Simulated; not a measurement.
Write the native input for the program that does the following.

| Property | Result |
| --- | --- |
| Task | single point |
| Functional | PBE |
| Potentials or basis | built-in PAW |
| Cutoff | 420 eV (not typed: the program's choice for these potentials) |
| k mesh | 10 × 10 × 10 |
| Occupations | fermi-dirac, width 0.05 eV |
| Spin | no spin polarisation |

GaAs:

```
As Ga
1.0
    -2.47805    2.63170    1.48483
     2.47805   -2.63170    1.48483
     2.47805    2.63170   -1.48483
As Ga
1 1
Direct
  0.96374 0.95220 0.00011
  0.60108 0.09886 0.49446
```

The cell comes from a database or a generator and needn't be the stable form of this composition.

The cell isn't the ideal one: atoms moved at random, drawn with an rms of 0.05 Å.

One way to write it, as run:

input.yaml

```yaml
crystal:
  lattice:
    - [-2.47805, 2.631704, 1.484833]
    - [2.47805, -2.631704, 1.484833]
    - [2.47805, 2.631704, -1.484833]
  atoms:
    - { symbol: As, position: [0.963738, 0.952197, 0.000105] }
    - { symbol: Ga, position: [0.601081, 0.098865, 0.494457] }
hamiltonian:
  xc: pbe
  pseudopotentials: { kind: paw }
kpoints:
  mp_grid: { grid: [10, 10, 10] }
scf:
  occupations: { method: fermi_dirac, width: 0.05 }
output:
  forces: true
  stress: true
  eigenvalues: true
  write_density: true
  write_potential: true
  elf: true
  volumetric_format: npy
```

Potentials or basis: built-in PAW.

Command:

```sh
$ dft run input.yaml --threads 2 --pin off --max-ram 5120MiB --backend cpu --events-out ev --progress --plain --runs-dir out
```

It gave:

| Property | Result |
| --- | --- |
| Pressure | -0.1 GPa |
| Largest force | 0.132 eV/Å |
| Band gap on the k mesh | none (metal or under the smearing width) |

Run time: 19 s on 2 threads of Arm Neoverse V2, with other jobs on the host, peak memory 0.63 GiB.
